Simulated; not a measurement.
**Varying the input for TlSbS2**

All trials start from this input:

```yaml
crystal:
  lattice:
    - [4.122701, 0.0, 0.0]
    - [0.0, 4.122701, 0.0]
    - [0.0, 0.0, 5.826779]
  atoms:
    - { symbol: Tl, position: [0.0, 0.0, 0.0] }
    - { symbol: Sb, position: [0.5, 0.5, 0.5] }
    - { symbol: S, position: [0.0, 0.0, 0.5] }
    - { symbol: S, position: [0.5, 0.5, 0.0] }
basis:
  ecutwfc: 420
kpoints:
  mp_grid: { grid: [4, 4, 4] }
hamiltonian:
  xc: pbe
scf:
  occupations: { method: gaussian, width: 0.1 }
output:
  forces: true
  stress: true
  eigenvalues: true
```

Command:

```bash
dft run input.yaml --threads 1 --pin off --max-ram 1331MiB --backend cpu --events-out ev --progress --plain --runs-dir out
```

The run converges in 7 SCF iterations on 18 irreducible k-points: pressure -0.18 GPa, no gap.

The inputs are trials, many of them unsound on purpose. Their numbers show the effect of the settings and aren't properties of the material. Each trial's input is given as a difference from the reference's; energies are extrapolated to zero smearing where there is one, and pressure is positive in compression.

Question: Trial 1:

```diff
 kpoints:
-  mp_grid: { grid: [4, 4, 4] }
+  mp_grid: { grid: [1, 1, 1], shift: [0.5, 0.5, 0.5] }
 hamiltonian:
-  xc: pbe
+  xc: pbesol
+accuracy: low
+dielectric:
+  field_mesh: kpoints
```

How does this run end?

Answer: The program refuses the input:

```text
Error: dielectric: with output.stress: true / relax.cell: / md.ensemble: npt_langevin / elastic: — a dielectric run assembles no stress — the request is not carried onto its reference SCF, so the run would end without the tensor the deck asked for; drop the stress request and compute the stress in a separate scf run of the same crystal
```

Next try, with these keys changed back:

```diff
-dielectric:
-  field_mesh: kpoints
```

The run converges in 11 SCF iterations on 1 irreducible k-point: pressure -14.98 GPa.

Question: Trial 2 (origin moved):

```diff
 crystal:
   atoms:
-    - { symbol: Tl, position: [0.0, 0.0, 0.0] }
-    - { symbol: Sb, position: [0.5, 0.5, 0.5] }
-    - { symbol: S, position: [0.0, 0.0, 0.5] }
-    - { symbol: S, position: [0.5, 0.5, 0.0] }
+    - { symbol: Tl, position: [0.342, 0.025, 0.07] }
+    - { symbol: Sb, position: [0.842, 0.525, 0.57] }
+    - { symbol: S, position: [0.342, 0.025, 0.57] }
+    - { symbol: S, position: [0.842, 0.525, 0.07] }
+  symmetry: { time_reversal: false }
 basis:
-  ecutwfc: 420
+  ecutwfc: "22 Ha"
+  ecutrho_ratio: 8
 kpoints:
-  mp_grid: { grid: [4, 4, 4] }
+  mp_grid: { grid: [1, 1, 3] }
 scf:
-  occupations: { method: gaussian, width: 0.1 }
+  occupations: { method: gaussian }
+  n_extra_bands: 8
```

What does the program give?

Answer: The program refuses the input:

```text
Error: inconsistent input (crystal.symmetry.time_reversal, crystal.symmetry.detect): time_reversal: false is refused where crystal.symmetry.detect is not typed false — with detection left on, false cannot take time reversal from the run: detection, or the section that takes its place, decides whether it is kept …
```

Next try, with these keys changed back:

```diff
 crystal:
   atoms:
-    - { symbol: Tl, position: [0.342, 0.025, 0.07] }
-    - { symbol: Sb, position: [0.842, 0.525, 0.57] }
-    - { symbol: S, position: [0.342, 0.025, 0.57] }
-    - { symbol: S, position: [0.842, 0.525, 0.07] }
+    - { symbol: Tl, position: [0.0, 0.0, 0.0] }
+    - { symbol: Sb, position: [0.5, 0.5, 0.5] }
+    - { symbol: S, position: [0.0, 0.0, 0.5] }
+    - { symbol: S, position: [0.5, 0.5, 0.0] }
```

The message stays the same; the change is kept.

Next try, with these keys changed back:

```diff
 crystal:
-  symmetry: { time_reversal: false }
```

The run converges in 8 SCF iterations on 2 irreducible k-points: energy 116 meV per atom above the reference, pressure 4.26 GPa, gap on the sampled k-points 1.70 eV (the reference is a metal, so it comes from the sampling or the changed settings).

Question: Trial 3:

```diff
 hamiltonian:
-  xc: pbe
+  xc: lda
+  hubbard: { sites: [{ species: S, l: g, u_eff: 5.0 }] }
 scf:
-  occupations: { method: gaussian, width: 0.1 }
+  occupations: { method: fermi_dirac, width: "3000 K" }
+  max_iter: 78
```

What does the program give?

Answer: The program refuses the input:

```text
Error: YAML parse error: error: line 17 column 12: hamiltonian.hubbard: unknown variant `g`, expected one of `s`, `p`, `d`, `f`
```

Next try, with these keys changed back:

```diff
 hamiltonian:
-  hubbard: { sites: [{ species: S, l: g, u_eff: 5.0 }] }
```

The run converges in 8 SCF iterations on 18 irreducible k-points: pressure -4.75 GPa, no gap.

Question: Trial 4:

```diff
 crystal:
   lattice:
-    - [4.122701, 0.0, 0.0]
-    - [0.0, 4.122701, 0.0]
-    - [0.0, 0.0, 5.826779]
+    - [4.122701, 0.0, 0.0]
+    - [0.0, 4.122701, 0.0]
+    - [4.122701, 4.122701, 0.0]
   atoms:
-    - { symbol: Sb, position: [0.5, 0.5, 0.5] }
+    - { symbol: Sb, position: [0.5, 0.5, 0.5], spin: 2.0 }
 scf:
+  lower_state_search: "off"
+  max_iter: 64
 output:
+  populations: true
+magnetization:
+  spin_polarized: false
```

What does the program give?

Answer: The program refuses the input:

```text
Error: inconsistent input (magnetization.spin_polarized): false but per-atom `spin:`, `per_species`, `initial_magnetization`, `magnetic_field`, or `spin_locking` is set
```

Next try, with these keys changed back:

```diff
 crystal:
   atoms:
-    - { symbol: Sb, position: [0.5, 0.5, 0.5], spin: 2.0 }
+    - { symbol: Sb, position: [0.5, 0.5, 0.5] }
 scf:
-  lower_state_search: "off"
 output:
-  populations: true
-magnetization:
-  spin_polarized: false
```

The program refuses the input:

```text
Error: invalid value for `crystal.lattice`: the lattice is degenerate (Ω = 0 Å³): its volume is under 1e-10 Å³
```

Question: Trial 5:

```diff
 hamiltonian:
-  xc: pbe
+  xc: pbesol
 scf:
-  occupations: { method: gaussian, width: 0.1 }
+  occupations: { method: fixed }
+  max_iter: 60
```

How does this run end?

Answer: The run converges in 8 SCF iterations on 18 irreducible k-points: pressure -3.27 GPa, no gap. It warns that bands overlap at the filling; that the bands looked metallic on the way.

Question: Trial 6:

```diff
 kpoints:
-  mp_grid: { grid: [4, 4, 4] }
+  mp_grid: { grid: [2, 1, 3] }
+  band_path: { path: [[0, 0, 0], [0.5, 0, 0], [0.5, 0.5, 0.5]], npoints: 8 }
 hamiltonian:
-  xc: pbe
+  xc: blyp
+magnetization:
+  spin_polarized: true
```

What does the program give?

Answer: The run converges in 14 SCF iterations on 4 irreducible k-points: pressure 10.89 GPa, cell moment 0.00 μB. It warns that no starting moments were given; that the mesh lowers the symmetry.